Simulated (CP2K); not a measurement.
## CuO (Tenorite) under changes of volume

One of the cells (10.163 Å³/atom); the others are scaled copies at fixed shape and fractional positions:

```
Cu O
1.0
     2.90398    0.00000    0.00000
     0.88211    2.76677    0.00000
    -0.69480   -0.50774    5.05944
Cu O
2 2
Direct
  0.49680 0.00320 0.50000
  0.00320 0.49680 0.00000
  0.40560 0.57140 0.75370
  0.57140 0.40560 0.25370
```

```yaml
Program: CP2K 2026.2
Functional: PBEsol
Potentials_or_basis: POTENTIAL_UZH Cu GTH-PBE-q11, O GTH-PBE-q6; TZVP-MOLOPT-PBE-GTH basis
Density_cutoff: 8163 eV
k_mesh: 10 × 10 × 5
Occupations: fermi-dirac, width 0.05 eV
Spin: no spin polarisation
```

```tsv
volume (Å³/atom)	energy over the lowest point (meV/atom)	pressure (GPa)
9.553	?	?
9.756	13.24	9.6
9.959	3.94	5.2
10.163	0.00	1.2
10.366	1.01	-2.4
10.569	6.17	-5.6
10.772	15.14	-8.4
```

Question: What does the run at 9.553 Å³/atom give?

Answer: Energy over the lowest point 28.52 meV/atom; pressure 14.6 GPa.

Worked out: A Birch-Murnaghan fit of order 3 (a polynomial in V^(-2/3)) to the other rows has its minimum at 10.22 Å³/atom with B0 = V·E''(V) = 184 GPa and B' = 5.2 at fixed shape and positions, which overstates the stiffness. It gives 28.72 meV/atom at 9.553 Å³/atom, against the run's 28.52, and -dE/dV = 14.8 GPa, against 14.6.

Energies are extrapolated to zero smearing.

Caveats: the potentials were made for another functional, which shifts forces and pressure; the basis of atomic orbitals isn't converged, which shifts pressures, moduli and gaps; the run has no spin polarisation.

Time and hardware: 7 timed runs behind this (PBEsol single point; inputs of 4 atoms) took 71 s to 2.1 min of wall time each (median 82 s), on 3 MPI ranks of Arm Neoverse V2. Launch command: `OMP_NUM_THREADS=1 mpirun -n 3 cp2k.psmp -i cuo_eos.inp -o cuo_eos.out`. The hosts were shared, so the times are rough.
